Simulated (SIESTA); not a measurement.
Runs of SIESTA 5.4.2 on SrB6. It takes space group Pm-3m (No. 221, cubic). Conventional cell: a = 4.190 Å, b = 4.190 Å, c = 4.190 Å, α = 90.00°, β = 90.00°, γ = 90.00°. Sr (site symmetry m-3m) is surrounded by 24 B at 3.09 Å. B (site symmetry 4mm) is surrounded by 5 B at 1.73 to 1.74 Å. 

```tsv
task	level	potentials or basis	k mesh	mesh quality	gap on the mesh (eV)	pressure (GPa)	V0 of scaled cells (Å³/atom)	B0 (GPa)	largest force (eV/Å)
band structure	LDA	PseudoDojo 0.4 standard (LDA files), DZP (energy shift 0.003 Ry; two zetas on semicore shells; d shell added on Sr)	6 × 6 × 6	not flagged	0.04	0.1	-	-	1.25
equation of state	PBEsol	PseudoDojo 0.4 standard (PBEsol files), DZP (energy shift 0.003 Ry; two zetas on semicore shells; d shell added on Sr)	4 × 4 × 4	coarse	-	-	(a)	155	-
equation of state	LDA	PseudoDojo 0.4 standard (LDA files), DZP (energy shift 0.003 Ry; two zetas on semicore shells; d shell added on Sr)	4 × 4 × 4	coarse	-	-	(b)	161	-
band structure	PBEsol	PseudoDojo 0.4 standard (PBEsol files), DZP (energy shift 0.003 Ry; two zetas on semicore shells; d shell added on Sr)	6 × 6 × 6	not flagged	0.05	4.8	-	-	(c)
```

Alike in all rows: no spin polarisation; cell as given; smearing fermi-dirac 0.05 eV; grid cutoff 500 Ry; energy shift 0.003 Ry.

Q: Estimate the missing entries.

A: (a) 10.83; (b) 10.51; (c) 1.49.

Caveats: some runs use coarse meshes; the basis of atomic orbitals isn't converged, which shifts pressures, moduli and gaps; forces of over 1 eV/Å show positions far from the minimum, so gaps and moduli don't describe the material at rest (some runs); the cell was scaled at fixed shape and fractional positions, which overstates the stiffness of a crystal with free parameters, most of all of layers and chains (some runs).

A k mesh can miss the band edges, and the runs leave out spin-orbit coupling on Sr.

Not every run made on this cell is shown here.

Wall times with 7 atoms in the input: LDA band structure, 4.9 min; PBEsol band structure, 5.2 min; LDA equation of state, 20 min; PBEsol equation of state, 23 min. They ran on one thread of Arm Neoverse V1 or Intel Xeon Platinum 8488C (Sapphire Rapids). Each time covers all that its run computed. The hosts were shared with other jobs.
